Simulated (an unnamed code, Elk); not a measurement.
## Band structure of BeS

```
CELL_PARAMETERS angstrom
0.00000 2.42500 2.42500
2.42500 0.00000 2.42500
2.42500 2.42500 0.00000
ATOMIC_POSITIONS crystal
Be 0.00000 0.00000 0.00000
S 0.75000 0.75000 0.75000
```

Atom numbers follow the list: Be1, S2.

Conventional cell: a = 4.850 Å, b = 4.850 Å, c = 4.850 Å, α = 90.00°, β = 90.00°, γ = 90.00°. Be (atom 1) has 4 S at 2.10 Å as nearest neighbours. Around S (atom 2) lie 4 Be at 2.10 Å.

The cell is COD entry 9008836, as deposited and not checked against the literature; nothing was relaxed. It is an old determination, and later ones may differ.

These are results of DFT, TB-mBJ exchange potential with LDA correlation, all-electron APW+lo, Dirac cores, scalar-relativistic bands (Elk 11.2.3 with local patches), not measurements.

The runs use a Γ-centred 9×9×9 k mesh, Fermi–Dirac smearing of 0.0272 eV, R·Kmax = 8 on the mean sphere radius, lmax = 10, no spin polarisation; Elk's stock basis has no local orbital for empty d or f shells, so empty levels can lie too high; the unnamed code's LAPW agrees with Elk's plain run of this crystal within 0.15 eV in the gap (where the two part, Elk's levels and gaps are left out).

Points in fractions of the reciprocal vectors of this cell: Γ (0, 0, 0), X (-0.5, -0.5, 0), U (-0.375, -0.375, 0.25), K (-0.375, 0, 0.375), L (0, 0, 0.5), W (-0.5, -0.25, 0.25). The path joins them by straight lines in the order Γ–X–U–K–Γ–L–W–X; legs that retrace an earlier one aren't tabulated. Energies are in eV from the top of the valence band.

Problem. List the levels at W between -8 and 6 eV.

Solution. -4.07, -3.55, -3.00.

Problem. List the levels at L between -8 and 6 eV.

Solution. -5.43, -0.94 (×2).

Problem. List the levels at U between -8 and 6 eV.

Solution. -4.33, -3.74, -2.00, 5.32.

Problem. What is the band gap?

Solution. 4.17 eV, indirect from Γ to X (-0.5, -0.5, 0).

Problem. What is the character of the state at the top of the valence band on the path?

Solution. S p 61 %, Be p 4 % inside the spheres, with 34 % between them (or in higher l).

Problem. What is the character of the state at the bottom of the conduction band on the path?

Solution. S d 9 %, Be p 7 %, S s 6 % inside the spheres, with 76 % between them (or in higher l).

Wall time with 2 atoms in the input: unnamed code, 6 s on one thread of Intel Xeon 6975P-C (Granite Rapids). Time covers all that its run computed. Some hosts were shared, and the unnamed code was a development build.
